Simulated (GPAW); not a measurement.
# MnPt3 (Pm-3m) in GPAW: further runs, part 2 of 2

GPAW 26.7.0. The steps go on from the part before.

**3. Relaxation of cell and atoms, PBEsol, collinear spin, ferromagnetic start, target pressure 2 GPa, at which the enthalpy is minimised**

run.py reads:

```python
from ase import Atoms
from ase.filters import FrechetCellFilter
from ase.io import write
from ase.optimize import BFGS
from ase.units import GPa
from gpaw import GPAW, PW, setup_paths

setup_paths.insert(0, '.')

atoms = Atoms(['Pt', 'Pt', 'Pt', 'Mn'],
              cell=[[3.9, 0.0, 0.0],
                    [0.0, 3.9, 0.0],
                    [0.0, 0.0, 3.9]],
              scaled_positions=[[0.5, 0.5, 0.0],
                                [0.5, 0.0, 0.5],
                                [0.0, 0.5, 0.5],
                                [0.0, 0.0, 0.0]],
              pbc=True)
atoms.set_initial_magnetic_moments([0.0, 0.0, 0.0, 4.0])

calc = GPAW(mode=PW(600),
            xc='PBEsol',
            kpts={'size': (5, 5, 5), 'gamma': True},
            occupations={'name': 'fermi-dirac', 'width': 0.05},
            nbands=54,
            convergence={'density': 1e-05, 'forces': 0.0001},
            maxiter=150,
            txt='gpaw.txt')
atoms.calc = calc
opt = BFGS(FrechetCellFilter(atoms, scalar_pressure=2 * GPa), trajectory='relax.traj', logfile='-')
done = opt.run(fmax=0.02, steps=60)
calc.write('gs.gpw')
write('result.traj', atoms)
print('Converged:', done)
print('Cell:', atoms.cell.cellpar().round(4))
print('Volume:', round(atoms.get_volume(), 4))
print(atoms.get_scaled_positions().round(5))
```

Potentials or basis: PAW data sets generated in the run's folder for this functional, pw.

Launch:

```
$ gpaw-setup -f PBEsol Mn Pt
$ OMP_NUM_THREADS=1 python run.py
```

Results (log left out):

```yaml
Free_energy: -33.4098 eV
Relaxed_volume: 14.42 Å³/atom
Relaxed_cell: a = 3.863 Å, b = 3.863 Å, c = 3.863 Å, α = 90.00°, β = 90.00°, γ = 90.00°
Space_group_after_relaxing_to_0.05_Å: Pm-3m (No. 221)
Energy_change_on_relaxing_the_enthalpy_is_what_falls: -3.7 meV/atom
Ionic_steps: 4
Pressure_after_relaxing: 2.0 GPa
Band_gap_on_the_k_mesh: none (metal or under the smearing width)
Net_moment: 4.06 μB per cell
Site_moments: Pt +0.14; Mn +3.52 μB
```

Step by step:
```
step  energy change (eV)  largest force (eV/Å)  pressure (GPa)  volume (Å³)
   1              0.0000                0.0000           -4.53        59.32
   2             -0.0093                0.0000           -3.14        58.94
   3             -0.0138                0.0000            2.34        57.59
   4             -0.0148                0.0000            1.98        57.67
```

Final structure:
```cif
data_structure
_symmetry_space_group_name_H-M 'P 1'
_symmetry_Int_Tables_number 1
_cell_length_a 3.8634
_cell_length_b 3.8634
_cell_length_c 3.8634
_cell_angle_alpha 90.000
_cell_angle_beta 90.000
_cell_angle_gamma 90.000
_cell_volume 57.67
loop_
_atom_site_label
_atom_site_type_symbol
_atom_site_fract_x
_atom_site_fract_y
_atom_site_fract_z
_atom_site_occupancy
Pt1 Pt 0.50000 0.50000 0.00000 1
Pt2 Pt 0.50000 0.00000 0.50000 1
Pt3 Pt 0.00000 0.50000 0.50000 1
Mn1 Mn 0.00000 0.00000 0.00000 1
```

Levels at points of the mesh, in eV from the Fermi level:
Spin up:
```tsv
k point	band 29	band 30	band 31	band 32	band 33	band 34	band 35	band 36	band 37	band 38
(0.00, 0.00, 0.00)	-0.06	-0.06	0.13	0.61	0.61	0.61	1.76	1.76	1.76	8.80
```
Spin down:
```tsv
k point	band 25	band 26	band 27	band 28	band 29	band 30	band 31	band 32	band 33	band 34
(0.00, 0.00, 0.00)	-0.96	0.25	0.75	0.75	0.75	1.97	1.97	1.97	2.20	2.20
```

Caveat: each step starts from the last one's moments, so a moment once lost doesn't come back; the real-space grid changes only in steps as the cell moves. The run has no spin-orbit coupling, so splittings on Pt are missing.

**4. Relaxation of cell and atoms, PBEsol, collinear spin, ferromagnetic start, target pressure 5 GPa, at which the enthalpy is minimised**

Changes to run.py since step 3:

```diff
@@ -29,3 +29,3 @@
 atoms.calc = calc
-opt = BFGS(FrechetCellFilter(atoms, scalar_pressure=2 * GPa), trajectory='relax.traj', logfile='-')
+opt = BFGS(FrechetCellFilter(atoms, scalar_pressure=5 * GPa), trajectory='relax.traj', logfile='-')
 done = opt.run(fmax=0.02, steps=60)
```

Potentials or basis: PAW data sets generated in the run's folder for this functional, pw.

Launch:

```
$ gpaw-setup -f PBEsol Mn Pt
$ OMP_NUM_THREADS=1 python run.py
```

gpaw.txt:

```text
__  _  _
 | _ |_)|_||  |
 |__||  | ||/\| - 26.7.0

Input parameters:
  mode=PW(ecut=600.0),
  convergence={'density': 1e-05, 'forces': 0.0001},
  kpts=MonkhorstPack(size=(5, 5, 5), gamma=True),
  maxiter=150,
  nbands=54,
  occupations=Occupations(name='fermi-dirac', width=0.05),
  xc=XC(name='PBEsol')

Diagonalizing LCAO Hamiltonian
Converting LCAO to pw mode
   .---------.
  /|         |
 * |         |
 | |         |
 |Pt         |
 | .--Pt-----.
 |/    Pt   /
 Mn--------*

Atoms  # Å, Bohr magnetons
|   | symbol |        x |        y |        z |    initial magnetic moments |
[... 885 lines left out ...]
| 0 |     Pt |  1.924379 | 1.924379 | 0.000000 | ( 0.0000,  0.0000,  0.1386) |
| 1 |     Pt |  1.924379 | 0.000000 | 1.924379 | ( 0.0000,  0.0000,  0.1386) |
| 2 |     Pt |  0.000000 | 1.924379 | 1.924379 | ( 0.0000,  0.0000,  0.1386) |
| 3 |     Mn | -0.000000 | 0.000000 | 0.000000 | ( 0.0000,  0.0000,  3.4905) |

Unit cell  # Å
| periodic |         x |         y |        z |  lengths |    angles |
|----------|-----------|-----------|----------|----------|-----------|
|      yes |  3.848758 | -0.000000 | 0.000000 | 3.848758 | 90.000000 |
|      yes | -0.000000 |  3.848758 | 0.000000 | 3.848758 | 90.000000 |
|      yes |  0.000000 |  0.000000 | 3.848758 | 3.848758 | 90.000000 |

Number of symmetries: 48
Symmetry operations  # r_c * U_cc + t_c -> r_c
|    | kind |            matrix            |
|----|------|------------------------------|
|  0 |  E   |  1, 0, 0,  0, 1, 0,  0, 0, 1 |
|  1 |  σ   |  1, 0, 0,  0, 1, 0,  0, 0,-1 |
|  2 |  σ   |  1, 0, 0,  0, 0, 1,  0, 1, 0 |
|  3 |  C4  |  1, 0, 0,  0, 0, 1,  0,-1, 0 |
|  4 |  C4  |  1, 0, 0,  0, 0,-1,  0, 1, 0 |
|  5 |  σ   |  1, 0, 0,  0, 0,-1,  0,-1, 0 |
|  6 |  σ   |  1, 0, 0,  0,-1, 0,  0, 0, 1 |
|  7 |  C2  |  1, 0, 0,  0,-1, 0,  0, 0,-1 |
|  8 |  σ   |  0, 1, 0,  1, 0, 0,  0, 0, 1 |
[... 238 lines left out ...]
No gap
No difference between direct/indirect transitions

Stress tensor  # eV/Ang^3
|         x |         y |         z |
|-----------|-----------|-----------|
| -0.030941 |  0.000000 |  0.000000 |
|  0.000000 | -0.030941 |  0.000000 |
|  0.000000 |  0.000000 | -0.030941 |

Forces  # eV/Ang
|        x |        y |        z |
|----------|----------|----------|
|  0.00000 |  0.00000 |  0.00000 |  # Pt   0
|  0.00000 | -0.00000 |  0.00000 |  # Pt   1
|  0.00000 | -0.00000 |  0.00000 |  # Pt   2
| -0.00000 |  0.00000 | -0.00000 |  # Mn   3

# Writing to gs.gpw (mode='')
```

Results:

* Free energy: -33.3955 eV
* Relaxed volume: 14.25 Å³/atom
* Relaxed cell: a = 3.849 Å, b = 3.849 Å, c = 3.849 Å, α = 90.00°, β = 90.00°, γ = 90.00°
* Space group after relaxing (to 0.05 Å): Pm-3m (No. 221)
* Energy change on relaxing (the enthalpy is what falls): -0.3 meV/atom
* Ionic steps: 4
* Pressure after relaxing: 5.0 GPa
* Band gap on the k mesh: none (metal or under the smearing width)
* Net moment: 4.03 μB per cell
* Site moments: Pt +0.14; Mn +3.50 μB

The path:
```tsv
step	energy change (eV)	largest force (eV/Å)	pressure (GPa)	volume (Å³)
1	0.0000	0.0000	-4.53	59.32
2	-0.0124	0.0000	-2.48	58.76
3	0.0042	0.0000	5.71	56.85
4	-0.0010	0.0000	4.96	57.01
```

Final structure:
```yaml
crystal:
  lattice:
    - [3.84876, 0.00000, 0.00000]
    - [0.00000, 3.84876, 0.00000]
    - [0.00000, 0.00000, 3.84876]
  atoms:
    - { symbol: Pt, position: [0.50000, 0.50000, 0.00000] }
    - { symbol: Pt, position: [0.50000, 0.00000, 0.50000] }
    - { symbol: Pt, position: [0.00000, 0.50000, 0.50000] }
    - { symbol: Mn, position: [0.00000, 0.00000, 0.00000] }
```

Caveat: each step starts from the last one's moments, so a moment once lost doesn't come back; the real-space grid changes only in steps as the cell moves. The run has no spin-orbit coupling, so splittings on Pt are missing.

**5. The runs side by side**

| cell | target pressure | gap on the mesh (eV) | pressure (GPa) | moment (μB) |
| --- | --- | --- | --- | --- |
| relaxed | - | none | 0.2 | 4.08 |
| relaxed to 2 GPa | 2 GPa | none | 2.0 | 4.06 |
| relaxed to 5 GPa | 5 GPa | none | 5.0 | 4.03 |

Alike in all rows: task relaxation of cell and atoms; level PBEsol; potentials or basis PAW data sets generated in the run's folder for this functional, pw; spin collinear, ferromagnetic start; k mesh 5 × 5 × 5; cutoff (eV) 600; smearing fermi-dirac 0.05 eV.

Caveats: each step starts from the last one's moments, so a moment once lost doesn't come back; the real-space grid changes only in steps as the cell moves.

Absolute energies hang on the potentials; compare differences alone.
